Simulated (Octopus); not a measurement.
GeSe under changes of volume

One of the cells (22.151 Å³/atom); the others are scaled copies at fixed shape and fractional positions:

```xyz
2
Lattice="0.0000 2.8085 2.8085 2.8085 0.0000 2.8085 2.8085 2.8085 0.0000" Properties=species:S:1:pos:R:3 pbc="T T T"
Se    2.8085    2.8085    2.8085
Ge    0.0000    0.0000    0.0000
```

Measurements of this composition are mostly on another form, of space group No. 62.

| Quantity | Value |
| --- | --- |
| Program | Octopus 16.4 |
| Functional | PBE |
| Potentials or basis | pseudodojo_pbe (PseudoDojo 0.5, PBE) |
| Grid spacing | 0.128 Å |
| k mesh | 8 × 8 × 8 |
| Occupations | fermi-dirac, width 0.05 eV |
| Spin | no spin polarisation |

| volume (Å³/atom) | energy over the lowest point (meV/atom) | gap on the mesh (eV) |
| --- | --- | --- |
| 20.822 | 53.65 | 0.35 |
| 21.265 | ? | ? |
| 21.708 | 25.02 | 0.21 |
| 22.151 | 14.86 | 0.14 |
| 22.594 | 8.20 | 0.07 |
| 23.037 | 2.99 | 0.01 |
| 23.481 | 0.00 | 0.05 |

Q: What does the run at 21.265 Å³/atom give?

A: Energy over the lowest point 37.91 meV/atom; gap on the mesh 0.28 eV.

Worked out: A Birch-Murnaghan fit of order 3 (a polynomial in V^(-2/3)) to the other rows has its minimum at 24.13 Å³/atom, just outside them, with B0 = V·E''(V) = 26 GPa and B' = 7.4. It gives 37.56 meV/atom at 21.265 Å³/atom, against the run's 37.91.

Energies are extrapolated to zero smearing.

A mesh can miss the band edges. Spin-orbit coupling on Ge, Se is left out.

Cost: 7 timed runs behind this (PBE equation of state; inputs of 2 atoms) took 4.5 to 5 min of wall time each (median 4.9 min), on one thread of Intel Xeon Platinum 8488C (Sapphire Rapids). Launch command: `OMP_NUM_THREADS=1 octopus > out.log`. The hosts were shared with other jobs.
